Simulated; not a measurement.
**How the vibrations of MgTl change with volume**

Theory: DFT LDA, scalar-relativistic, plane waves, PAW. Settings: 420 eV plane-wave cutoff, Γ-centred 12×12×12 mesh, Fermi-Dirac smearing of 0.15 eV. No spin polarisation. Phonons by linear response, acoustic sum rule imposed.

The cell, relaxed at this level:
```
Mg Tl
1.0
     3.56970    0.00000    0.00000
     0.00000    3.56970    0.00000
     0.00000    0.00000    3.56970
Mg Tl
1 1
Direct
  0.00000 0.00000 0.00000
  0.50000 0.50000 0.50000
```

In a metal, frequencies depend on the k mesh and the smearing, soft modes most. Spin–orbit coupling is left out, which can shift energies with elements as heavy as these.

Cells at 0.98 and 1.02 times the equilibrium volume were relaxed in shape and atoms as far as symmetry leaves them free; γ = −d ln ν / d ln V, modes matched by rank.

(1) Give the optical frequencies at Γ (cm⁻¹) at the three volumes and the mode Grüneisen parameters.

(2) What pressures hold the two strained cells, and what bulk modulus follows?

Answers

(1)
| 0.98 V | V | 1.02 V | γ | degeneracy |
| --- | --- | --- | --- | --- |
| 158 | 152 | 146 | 2.00 | 3 |

(2) 0.93 GPa at 0.98 V and -0.83 GPa at 1.02 V, so B = −dP/d ln V ≈ 44 GPa.

Wall time of the runs, where recorded: LDA single point (2 runs, 2 atoms), 2.9 to 3.5 s each; LDA cell relaxation (2 atoms), 9.2 s; LDA phonon run (3 runs), 30 to 39 s each. They ran on one thread of Arm Neoverse V1. The times give a sense of scale, and aren't a controlled comparison. The hosts were shared with other jobs. The program was a development build.
